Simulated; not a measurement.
# AgCl

```yaml
crystal:
  lattice:
    - [0.00000, 2.77266, 2.77266]
    - [2.77266, 0.00000, 2.77266]
    - [2.77266, 2.77266, 0.00000]
  atoms:
    - { symbol: Ag, position: [0.00000, 0.00000, 0.00000] }
    - { symbol: Cl, position: [0.50000, 0.50000, 0.50000] }
```

Atom numbers follow the list: Ag1, Cl2.

Structure from Materials Project entry mp-22922 (possibly hypothetical), not relaxed further.

All numbers are computed: DFT, r2SCAN, all-electron LAPW, scalar-relativistic; DFT, r2SCAN, PAW with the program's default frozen-core files, scalar-relativistic.

For LAPW: a Γ-centred 9×9×9 k mesh, Fermi–Dirac smearing of 0.01 eV, basis error target 0.5 meV/atom, no spin polarisation. PAW takes a cutoff of 500 eV at this cell (files made with PBE, cores remade for this functional). The runs share mesh, smearing and spin set-up. Values come from LAPW unless marked.

```yaml
Löwdin_charges_with_0.07_e_of_the_cell_spilling_out_of_the_atomic_basis_so_their_sizes_and_signs_hang_on_that_basis: Ag1 0.60, Cl2 -0.53 e
Volume_per_atom: 21.32 Å³
Pressure_at_this_cell: 0.00 GPa
```

(1) Give the computed value. Smallest direct gap on the path.

(2) Predict this quantity. Band gap.

(3) Bader charges (from the PAW run): what does the calculation give?

Results:

(1) 3.57 eV.

(2) 1.48 eV, indirect from L (0.5, 0.5, 0.5) to Γ.

(3) Ag1 +0.62, Cl2 -0.62 e.

Timing: two timed runs behind this (inputs of 2 atoms) needed 15 s of wall time each, on one thread (processor not recorded). The program was a development build.
